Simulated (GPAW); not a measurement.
The system is TaRu.

```
Ta Ru
1.0
     3.05300    0.00000    0.00000
     0.00000    3.05300    0.00000
     0.00000    0.00000    3.38900
Ta Ru
1 1
Direct
  0.50000 0.50000 0.50000
  0.00000 0.00000 0.00000
```

Base run:

```yaml
Program: GPAW 26.7.0
Functional: LDA
Potentials_or_basis: the program's PAW data sets (release 1.2.1) made for this functional
Cutoff: 600 eV
Basis: pw
k_mesh: 9 × 9 × 8
Occupations: fermi-dirac, width 0.05 eV
Spin: no spin polarisation
```

Its results: band gap on the k mesh none (metal or under the smearing width); pressure -10.9 GPa.

Task: The run is repeated on the same cell with these changes: functional from LDA to RPBE. What comes out?

Result: Band gap on the k mesh none (metal or under the smearing width); pressure 7.5 GPa.

RPBE binds less tightly than LDA, so the same cell stands under more pressure.

Timing: of two timed runs behind this (inputs of 2 atoms), the shorter needed 23 s of wall time and the longer 25 s, on one thread of Intel Xeon 6975P-C (Granite Rapids). The hosts were shared, so the times are rough.
